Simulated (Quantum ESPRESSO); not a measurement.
A calculation with Quantum ESPRESSO 7.5 of VS2 (ASE script, Cartesian positions):

run.py

```python
import numpy as np
from ase.calculators.espresso import Espresso, EspressoProfile
from ase.io import read

atoms = read('VS2.xyz')
atoms.set_initial_magnetic_moments([2.0, 0.0, 0.0])

input_data = {
    'control': {'calculation': 'scf', 'prefix': 'pwscf', 'outdir': './tmp', 'tprnfor': True, 'tstress': True, 'disk_io': 'nowf'},
    'system': {'ecutwfc': 55.0, 'ecutrho': 440.0, 'nbnd': 22, 'occupations': 'smearing', 'smearing': 'fd', 'degauss': 0.00367493, 'nspin': 2},
    'electrons': {'conv_thr': 6e-10, 'electron_maxstep': 120, 'mixing_beta': 0.3},
}
pseudopotentials = {'S': 's_pbe_v1.4.uspp.F.UPF', 'V': 'v_pbe_v1.4.uspp.F.UPF'}
profile = EspressoProfile(command='pw.x', pseudo_dir='pseudo')
dft = Espresso(profile=profile, input_data=input_data, pseudopotentials=pseudopotentials, kpts=(9, 9, 5), koffset=(0, 0, 0))
atoms.calc = dft

print(f'energy {atoms.get_potential_energy():.8f} eV')
print('forces (eV/A)')
print(np.round(atoms.get_forces(), 6))
print('stress (eV/A^3, Voigt)')
print(np.round(atoms.get_stress(), 8))
print(f'Fermi level {dft.get_fermi_level():.4f} eV')
```

The input VS2.xyz:

```xyz
3
Lattice="3.2696652275 0.0000000000 0.0000000000 -1.6348326138 2.8316131489 0.0000000000 0.0000000000 0.0000000000 5.9330717700" Properties=species:S:1:pos:R:3 pbc="T T T"
V      0.0000000000      0.0000000000      0.0000000000
S     -0.0000000002      1.8877420994      1.4202389632
S      1.6348326139      0.9438710495      4.5128328068
```

Potentials or basis: SSSP 1.3 efficiency PBE.

Launch:

```sh
$ OMP_NUM_THREADS=2 python run.py
```

The cell is a database's computed one.

Write the same calculation in another form: native input, structure typed inline.

As run:

The input pw.in:

```
&CONTROL
  calculation = 'scf'
  prefix = 'pwscf'
  outdir = './tmp'
  pseudo_dir = './pseudo'
  tprnfor = .true.
  tstress = .true.
  disk_io = 'low'
/
&SYSTEM
  ibrav = 0
  nat = 3
  ntyp = 2
  ecutwfc = 55
  ecutrho = 440
  nbnd = 22
  occupations = 'smearing'
  smearing = 'fd'
  degauss = 0.00367493
  nspin = 2
  starting_magnetization(1) = 0.1538
  starting_magnetization(2) = 0
/
&ELECTRONS
  conv_thr = 6d-10
  electron_maxstep = 120
  mixing_beta = 0.3
/
ATOMIC_SPECIES
V     50.9415 v_pbe_v1.4.uspp.F.UPF
S     32.0600 s_pbe_v1.4.uspp.F.UPF
CELL_PARAMETERS angstrom
   3.2696652275    0.0000000000    0.0000000000
  -1.6348326138    2.8316131489    0.0000000000
   0.0000000000    0.0000000000    5.9330717700
ATOMIC_POSITIONS crystal
V      0.0000000000    0.0000000000    0.0000000000
S      0.3333333333    0.6666666667    0.2393766700
S      0.6666666667    0.3333333333    0.7606233300
K_POINTS automatic
9 9 5 0 0 0
```

Contents of pp_density.in:

```
&INPUTPP
  prefix = 'pwscf'
  outdir = './tmp'
  filplot = 'density.dat'
  plot_num = 0
/
&PLOT
  nfile = 1
  filepp(1) = 'density.dat'
  iflag = 3
  output_format = 6
  fileout = 'density.cube'
/
```

File pp_potential.in:

```
&INPUTPP
  prefix = 'pwscf'
  outdir = './tmp'
  filplot = 'potential.dat'
  plot_num = 11
/
&PLOT
  nfile = 1
  filepp(1) = 'potential.dat'
  iflag = 3
  output_format = 6
  fileout = 'potential.cube'
/
```

File pp_spin.in:

```
&INPUTPP
  prefix = 'pwscf'
  outdir = './tmp'
  filplot = 'spin.dat'
  plot_num = 6
/
&PLOT
  nfile = 1
  filepp(1) = 'spin.dat'
  iflag = 3
  output_format = 6
  fileout = 'spin.cube'
/
```

Potentials or basis: SSSP 1.3 efficiency PBE.

The run is started by

```bash
$ OMP_NUM_THREADS=2 pw.x -in pw.in > pw.out
$ OMP_NUM_THREADS=2 pp.x -in pp_density.in > pp_density.out
$ OMP_NUM_THREADS=2 pp.x -in pp_potential.in > pp_potential.out
$ OMP_NUM_THREADS=2 pp.x -in pp_spin.in > pp_spin.out
```

Both were run:

|  | ASE script, Cartesian positions | native input, structure typed inline |
| --- | --- | --- |
| Pressure | -0.8 GPa | -0.8 GPa |
| Largest force | 0.153 eV/Å | 0.153 eV/Å |
| Band gap on the k mesh | none (metal or under the smearing width) | none (metal or under the smearing width) |
| Net moment | 0.71 μB per cell | 0.71 μB per cell |
| Absolute moment | 0.93 μB per cell | 0.93 μB per cell |
| Site moments | V +0.66; S -0.04 μB | V +0.66; S -0.04 μB |
| Valence electrons inside the program's atomic spheres | V 10.68; S 3.98 | V 10.68; S 3.98 |

Keys that steer only the numerical path or the files written may differ.

Caveat: this functional lacks dispersion, which binds the layers, so the pressure and a relaxed spacing across them are unreliable.

Run times: of two timed runs behind this (PBE single point; inputs of 3 atoms), the shorter took 2 min of wall time and the longer 2.3 min, on 2 threads of Intel Xeon 6975P-C (Granite Rapids). The hosts were shared with other jobs, which can slow a run.
